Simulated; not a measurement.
## ZnSiP₂: the gap against volume

ZnSiP₂, I-42d, a = 5.418 Å, c = 10.538 Å. The structure is a Materials Project entry; whether it is the stable form wasn't checked. The program: PBE, PAW, 420 eV, Γ-centred 8×8×8 mesh on 8 atoms, Gaussian smearing 0.02 eV; no spin polarisation. Shape and atoms are relaxed at each volume; x = ln(V/V0) with V0 = 19.332 Å³/atom. The gap is read at the mesh points alone.

| x | gap y (eV) |
| --- | --- |
| -0.0619 | 1.208 |
| -0.0305 | 1.286 |
| 0.0000 | ? |
| 0.0296 | 1.420 |
| 0.0583 | 1.480 |

**Question.** Fit a straight line to the other rows, give the volume deformation potential of the gap and its pressure coefficient, and predict the missing gap. B0 = 84.2 GPa.

**Answer.** Means x = -0.001125, y = 1.3485; Σ(Δx)² = 0.009032, ΣΔxΔy = 0.02039; the slope is their ratio. y = 1.351 + 2.257 x. The slope is the deformation potential a = dE_g/d ln V = 2.26 eV, and dE_g/dP = −a/B0 = -26.8 meV/GPa. At x = 0.0000 the fit asked for gives 1.351 eV. The run gave 1.355 eV, so the fit is 0.004 eV too low, within twice the rms miss on the fitted rows (0.003 eV).

Semilocal functionals give gaps under the measured ones; changes of the gap mostly carry over better.

Wall-clock times with 8 atoms in the input, where recorded: PBE cell relaxation, 43 s on 2 threads of Intel Xeon Platinum 8488C (Sapphire Rapids); PBE fixed-volume relaxation (4 runs), 69 to 77 s each on 2 threads of Arm Neoverse V1. This isn't a like-for-like benchmark. The hosts were shared with other jobs. The program was a development build.
